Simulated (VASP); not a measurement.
Input of a VASP 6.6.1 run:

INCAR

```
SYSTEM = Al2O3
PREC = Accurate ; ENCUT = 520
EDIFF = 1E-6 ; ISMEAR = 0
SIGMA = 0.1 ; LREAL = .FALSE.
LASPH = .TRUE. ; NELM = 100
ALGO = Fast ; ISIF = 2
LWAVE = .FALSE. ; LCHARG = .FALSE.
GGA = PE ; NBANDS = 35
```

The input KPOINTS:

```
Automatic mesh
0
G
  6 6 4
  0 0 0
```

The input POSCAR:

```
Al2O3
1.0
    2.7895000000      0.0000000000      0.0000000000
    0.0000000000      3.4009000000      0.0000000000
    0.0000000000      0.0000000000      7.0762000000
Al O
4 6
Direct
    0.5145000000      0.7909000000      0.9348000000
    0.9693000000      0.7198000000      0.2862000000
    0.0218000000      0.5515000000      0.5380000000
    0.5227000000      0.4066000000      0.1274000000
    0.5344000000      0.7993000000      0.4099000000
    0.3911000000      0.7244000000      0.0700000000
    0.5175000000      0.2209000000      0.6013000000
    0.0121000000      0.7582000000      0.7507000000
    0.4402000000      0.2133000000      0.9215000000
    0.0078000000      0.1718000000      0.2485000000
```

Potentials or basis: VASP PAW PBE potentials, release 64 (Al, O).

Run with:

```console
$ cat potpaw_PBE.64/Al/POTCAR potpaw_PBE.64/O/POTCAR > POTCAR
$ mpirun -np 1 vasp_std > vasp.out
```

Question: What does it give for the largest force?

Answer: 108.801 eV/Å.

Question: Predict the pressure.

Answer: 274.9 GPa.

Question: What does it give for the band gap on the k mesh?

Answer: None (metal or under the smearing width).

Forces in eV/Å, atoms in the order of the input:
```
Al    32.538   13.333 -102.962
Al     8.557    2.172   -7.372
Al     0.852   -6.808   15.495
Al    10.646  -50.789   14.233
O     -7.168   -1.875    2.497
O    -46.227   18.006   79.922
O      0.019    3.256   -2.589
O     -0.533   -0.234    4.189
O      0.381   13.378   -1.867
O      0.936    9.560   -1.546
```

Caveat: the k mesh is coarse (spacing up to 0.38 Å⁻¹), so the values aren't converged; the pressure on the cell as given is tens of GPa; forces of over 1 eV/Å show positions far from the minimum, so gaps and moduli don't describe the material at rest.

Run time: the PBE single point behind this (10 atoms in its input) took 3 min of wall time on one MPI rank of AMD EPYC 9R14 (Zen 4). The host was shared, so the time is rough.
